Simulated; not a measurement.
# HfS2 (P-3m1): a series of runs, part 2 of 2

The steps go on from the part before.

## 3. Single point, exchange-only PBE, 21.77 Å³/atom (volume scaled by 0.94)

File input.yaml:

```yaml
crystal:
  lattice:
    - [3.5653644711, 0.0, 0.0]
    - [-1.7826822356, 3.0876962057, 0.0]
    - [0.0, 0.0, 5.9319448761]
  atoms:
    - { symbol: Hf, position: [0.0, 0.0, 0.0] }
    - { symbol: S, position: [0.3333333333, 0.6666666667, 0.23604795] }
    - { symbol: S, position: [0.6666666667, 0.3333333333, 0.76395205] }
hamiltonian:
  xc: { exchange: pbe, correlation: none }
  pseudopotentials: { kind: paw }
kpoints:
  mp_grid: { grid: [8, 8, 5] }
scf:
  occupations: { method: fermi_dirac, width: 0.05 }
output:
  forces: true
  stress: true
  eigenvalues: true
```

Potentials or basis: built-in PAW.

The run is started by

```console
> dft run input.yaml --threads 2 --pin off --max-ram 5120MiB --backend cpu --events-out ev --progress --plain --runs-dir out
```

Run time: 1.6 s. Hardware: 2 threads of Arm Neoverse V2, shared host; peak memory 0.31 GiB.

The run converged. Its results:

* Free energy: -17377.6147 eV
* Pressure: 20.4 GPa
* Largest force: 1.893 eV/Å
* Band gap on the k mesh: 1.21 eV, indirect (least direct gap 1.95 eV)

Caveat: odd divisions of the mesh miss points on the zone boundary, where band edges often lie, so the gap on the mesh can be too wide; spin-orbit coupling is left out, which moves the levels of the heavy elements; the PAW data sets come from PBE, with cores solved anew for the run's functional, which leaves a small shift of forces and pressure; forces of over 1 eV/Å show positions far from the minimum, so gaps and moduli don't describe the material at rest.

## 4. Single point, exchange-only PBE, 22.23 Å³/atom (volume scaled by 0.96)

input.yaml, as its differences from that of step 3:

```diff
@@ -2,5 +2,5 @@
   lattice:
-    - [3.5653644711, 0.0, 0.0]
-    - [-1.7826822356, 3.0876962057, 0.0]
-    - [0.0, 0.0, 5.9319448761]
+    - [3.5904734989, 0.0, 0.0]
+    - [-1.7952367494, 3.1094412616, 0.0]
+    - [0.0, 0.0, 5.9737205122]
   atoms:
@@ -20 +20,5 @@
   eigenvalues: true
+  write_density: true
+  write_potential: true
+  elf: true
+  volumetric_format: npy
```

The run is started by

```console
> dft run input.yaml --threads 2 --pin off --max-ram 5120MiB --backend cpu --events-out ev --progress --plain --runs-dir out
```

Wall time 2.2 s (2 threads of Arm Neoverse V2, shared host); peak memory 0.32 GiB.

Results (log left out):

| Item | Value |
| --- | --- |
| Free energy | -17377.7790 eV |
| Pressure | 17.5 GPa |
| Largest force | 1.583 eV/Å |
| Band gap on the k mesh | 1.24 eV, indirect (least direct gap 1.96 eV) |

Caveat: odd divisions of the mesh miss points on the zone boundary, where band edges often lie, so the gap on the mesh can be too wide; spin-orbit coupling is left out, which moves the levels of the heavy elements; the PAW data sets come from PBE, with cores solved anew for the run's functional, which leaves a small shift of forces and pressure; forces of over 1 eV/Å show positions far from the minimum, so gaps and moduli don't describe the material at rest.

## 5. Single point, exchange-only PBE, 22.69 Å³/atom (volume scaled by 0.98)

input.yaml, as its differences from that of step 4:

```diff
@@ -2,5 +2,5 @@
   lattice:
-    - [3.5904734989, 0.0, 0.0]
-    - [-1.7952367494, 3.1094412616, 0.0]
-    - [0.0, 0.0, 5.9737205122]
+    - [3.6152361676, 0.0, 0.0]
+    - [-1.8076180838, 3.1308863618, 0.0]
+    - [0.0, 0.0, 6.0149198866]
   atoms:
@@ -20,5 +20 @@
   eigenvalues: true
-  write_density: true
-  write_potential: true
-  elf: true
-  volumetric_format: npy
```

The run is started by

```console
> dft run input.yaml --threads 2 --pin off --max-ram 5120MiB --backend cpu --events-out ev --progress --plain --runs-dir out
```

Run time: 1.9 s. Hardware: 2 threads of Arm Neoverse V2, shared host; peak memory 0.32 GiB.

Results (log left out):

```
Free energy            : -17377.9188 eV
Pressure               : 14.8 GPa
Largest force          : 1.293 eV/Å
Band gap on the k mesh : 1.26 eV, indirect (least direct gap 1.97 eV)
```

Caveat: odd divisions of the mesh miss points on the zone boundary, where band edges often lie, so the gap on the mesh can be too wide; spin-orbit coupling is left out, which moves the levels of the heavy elements; the PAW data sets come from PBE, with cores solved anew for the run's functional, which leaves a small shift of forces and pressure; forces of over 1 eV/Å show positions far from the minimum, so gaps and moduli don't describe the material at rest.

## 6. Single point, exchange-only PBE, 23.16 Å³/atom

input.yaml, as its differences from that of step 5:

```diff
@@ -2,5 +2,5 @@
   lattice:
-    - [3.6152361676, 0.0, 0.0]
-    - [-1.8076180838, 3.1308863618, 0.0]
-    - [0.0, 0.0, 6.0149198866]
+    - [3.63966418, 0.0, 0.0]
+    - [-1.81983209, 3.1520416411, 0.0]
+    - [0.0, 0.0, 6.05556247]
   atoms:
@@ -20 +20,5 @@
   eigenvalues: true
+  write_density: true
+  write_potential: true
+  elf: true
+  volumetric_format: npy
```

Potentials or basis: built-in PAW.

The run is started by

```console
> dft run input.yaml --threads 2 --pin off --max-ram 5120MiB --backend cpu --events-out ev --progress --plain --runs-dir out
```

Run time: 2.5 s. Hardware: 2 threads of Arm Neoverse V2, shared host; peak memory 0.32 GiB.

The run converged. Its results:

- Free energy: -17378.0362 eV
- Pressure: 12.3 GPa
- Largest force: 1.024 eV/Å
- Band gap on the k mesh: 1.28 eV, indirect (least direct gap 1.98 eV)

Caveat: odd divisions of the mesh miss points on the zone boundary, where band edges often lie, so the gap on the mesh can be too wide; spin-orbit coupling is left out, which moves the levels of the heavy elements; the PAW data sets come from PBE, with cores solved anew for the run's functional, which leaves a small shift of forces and pressure; forces of over 1 eV/Å show positions far from the minimum, so gaps and moduli don't describe the material at rest.

## 7. Single point, exchange-only PBE, 23.62 Å³/atom (volume scaled by 1.02)

input.yaml, as its differences from that of step 6:

```diff
@@ -2,5 +2,5 @@
   lattice:
-    - [3.63966418, 0.0, 0.0]
-    - [-1.81983209, 3.1520416411, 0.0]
-    - [0.0, 0.0, 6.05556247]
+    - [3.6637686188, 0.0, 0.0]
+    - [-1.8318843094, 3.1729166974, 0.0]
+    - [0.0, 0.0, 6.0956667015]
   atoms:
@@ -20,5 +20 @@
   eigenvalues: true
-  write_density: true
-  write_potential: true
-  elf: true
-  volumetric_format: npy
```

The run is started by

```console
> dft run input.yaml --threads 2 --pin off --max-ram 5120MiB --backend cpu --events-out ev --progress --plain --runs-dir out
```

Wall time 1.9 s (2 threads of Arm Neoverse V2, shared host); peak memory 0.32 GiB.

Results (log left out):

```
Free energy            : -17378.1333 eV
Pressure               : 10.1 GPa
Largest force          : 0.772 eV/Å
Band gap on the k mesh : 1.30 eV, indirect (least direct gap 1.99 eV)
```

Caveat: odd divisions of the mesh miss points on the zone boundary, where band edges often lie, so the gap on the mesh can be too wide; spin-orbit coupling is left out, which moves the levels of the heavy elements; the PAW data sets come from PBE, with cores solved anew for the run's functional, which leaves a small shift of forces and pressure.

## 8. Single point, exchange-only PBE, 24.08 Å³/atom (volume scaled by 1.04)

input.yaml, as its differences from that of step 7:

```diff
@@ -2,5 +2,5 @@
   lattice:
-    - [3.6637686188, 0.0, 0.0]
-    - [-1.8318843094, 3.1729166974, 0.0]
-    - [0.0, 0.0, 6.0956667015]
+    - [3.6875599907, 0.0, 0.0]
+    - [-1.8437799954, 3.1935206299, 0.0]
+    - [0.0, 0.0, 6.1352500619]
   atoms:
@@ -20 +20,5 @@
   eigenvalues: true
+  write_density: true
+  write_potential: true
+  elf: true
+  volumetric_format: npy
```

The run is started by

```console
> dft run input.yaml --threads 2 --pin off --max-ram 5120MiB --backend cpu --events-out ev --progress --plain --runs-dir out
```

It took 2.6 s on 2 threads of Arm Neoverse V2, shared host; peak memory 0.33 GiB.

It converged, with:

- Free energy: -17378.2118 eV
- Pressure: 8.0 GPa
- Largest force: 0.538 eV/Å
- Band gap on the k mesh: 1.31 eV, indirect (least direct gap 1.99 eV)

Caveat: odd divisions of the mesh miss points on the zone boundary, where band edges often lie, so the gap on the mesh can be too wide; spin-orbit coupling is left out, which moves the levels of the heavy elements; the PAW data sets come from PBE, with cores solved anew for the run's functional, which leaves a small shift of forces and pressure.

## 9. Single point, exchange-only PBE, 24.55 Å³/atom (volume scaled by 1.06)

input.yaml, as its differences from that of step 8:

```diff
@@ -2,5 +2,5 @@
   lattice:
-    - [3.6875599907, 0.0, 0.0]
-    - [-1.8437799954, 3.1935206299, 0.0]
-    - [0.0, 0.0, 6.1352500619]
+    - [3.7110482672, 0.0, 0.0]
+    - [-1.8555241336, 3.2138620741, 0.0]
+    - [0.0, 0.0, 6.1743291414]
   atoms:
@@ -20,5 +20 @@
   eigenvalues: true
-  write_density: true
-  write_potential: true
-  elf: true
-  volumetric_format: npy
```

Potentials or basis: built-in PAW.

The run is started by

```console
> dft run input.yaml --threads 2 --pin off --max-ram 5120MiB --backend cpu --events-out ev --progress --plain --runs-dir out
```

It took 2.2 s on 2 threads of Arm Neoverse V2, shared host; peak memory 0.32 GiB.

The run converged. Its results:

* Free energy: -17378.2733 eV
* Pressure: 6.2 GPa
* Largest force: 0.319 eV/Å
* Band gap on the k mesh: 1.32 eV, indirect (least direct gap 1.99 eV)

Caveat: odd divisions of the mesh miss points on the zone boundary, where band edges often lie, so the gap on the mesh can be too wide; spin-orbit coupling is left out, which moves the levels of the heavy elements; the PAW data sets come from PBE, with cores solved anew for the run's functional, which leaves a small shift of forces and pressure.

## 10. Equation of state, exchange-only PBE

This step only gathers the single runs of the series.

What came out:

| Quantity | Value |
| --- | --- |
| Equilibrium volume | 26.45 Å³/atom (rough: see the caveat) |
| Bulk modulus at fixed shape and positions | 71 GPa (rough) |

Energy against volume, from the lowest point:
| volume (Å³/atom) | energy (meV/atom) |
| --- | --- |
| 21.768 | 219.52 |
| 22.231 | 164.76 |
| 22.694 | 118.16 |
| 23.157 | 79.01 |
| 23.620 | 46.66 |
| 24.084 | 20.50 |
| 24.547 | 0.00 |

Caveat: the potentials were made for another functional, which shifts forces and pressure; the minimum lies near or beyond the end of the volumes run; the cell was scaled at fixed shape and fractional positions, which overstates the stiffness of a crystal with free parameters, most of all of layers and chains.

## 11. Comparison with measurements

Step 2. Against the measured gap of HfS2, 1.96 eV (indirect; quoted in “Stress-Tuned Optical Transitions in Layered 1T-MX2 (M= Hf, Zr, Sn; X= S, Se) Crystals”, 2022, arxiv:2210.12074), the calculated 2.02 eV is off by +0.06 eV. Spin-orbit coupling on Hf is left out. The value is that of r2SCAN+U, without temperature or zero-point motion. The cell is a database's relaxed one, not the measured one, which moves gaps too.
